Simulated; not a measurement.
Ti3Al: ideal shear of a crystal plane

The calculation used DFT PBE, scalar-relativistic, plane waves, PAW. Cutoff 420 eV, Γ-centred 8×8×4 k-points, Gaussian smearing of 0.15 eV. No spin polarisation. Energies are free energies at this smearing, counted from the undisturbed cell; pressure is positive in compression.

Zero of the scan (relaxed at this level; it needn't be the usual structure):

```xyz
16
Lattice="-5.7553 0.0000 0.0000 -2.8777 -4.9843 0.0000 0.0000 0.0000 9.3083" Properties=species:S:1:pos:R:3 pbc="T T T"
Ti   -4.3435   -4.1380    5.8177
Ti   -4.3435   -4.1380    1.1635
Ti   -1.4658   -0.8463    8.1447
Ti   -1.4658   -0.8463    3.4906
Ti   -5.7553   -1.6925    5.8177
Ti   -5.7553   -1.6925    1.1635
Ti   -4.2896   -0.8463    8.1447
Ti   -4.2896   -0.8463    3.4906
Ti   -7.1672   -4.1380    5.8177
Ti   -7.1672   -4.1380    1.1635
Ti   -2.8777   -3.2917    8.1447
Ti   -2.8777   -3.2917    3.4906
Al   -2.8777   -1.6614    5.8177
Al   -2.8777   -1.6614    1.1635
Al   -5.7553   -3.3228    8.1447
Al   -5.7553   -3.3228    3.4906
```

The cut lies on the cell's a–b face, a (0 0 1) plane (indices in the standard cell, whose axes needn't be the Cartesian ones shown) of area 28.69 Å², between layers 2.33 Å apart. Vector c is tilted by f times 1·a + 1·b (length 9.969 Å) with the atoms' Cartesian places fixed: one unrelaxed fault a cell. The traction is dγ/du, the slope of γ against the slip u in Å.

```
     f  γ (mJ/m²) traction (GPa)
0.0000          0             0.0
0.1667        351            -1.6
0.3333       1687             0.0
0.5000        269             0.6
0.6667        107             0.0
0.8333       1709             1.9
```

Read off the first barrier and the stress needed to climb it, and compare with Frenkel's sinusoid.

The first sampled maximum lies at f = 0.333, a slip of 3.32 Å, with γ ≈ 1687 mJ/m², which stands in for the unstable fault energy γ_us, and the steepest sampled slope before it is 0.0 GPa. A sinusoid γ = γ_us sin²(πu/λ) with its maximum there has λ = 6.65 Å and a largest slope πγ_us/λ = 8.0 GPa (1 mJ/m² per Å = 0.01 GPa). The stand-in is too high: a rotation axis of order three or more passes through this point, so the curvature is the same in every direction of the plane and the point is a peak of the γ-surface, which slip goes round.

Is there a metastable fault on this line?

The samples dip to a local minimum of 107 mJ/m² at f = 0.667. If it survives relaxation and slip across the line, it is a planar fault that lets a dislocation split into partials, more widely the lower its energy (an antiphase boundary, where the slip puts unlike atoms in each other's places).

The cut is rigid; relaxing the faces lowers these energies and usually the stresses.

In a metal these slopes depend on the k mesh and the smearing.

Cost: 6 runs of about 10 core-minutes in all, on Arm Neoverse V2 (shared hosts).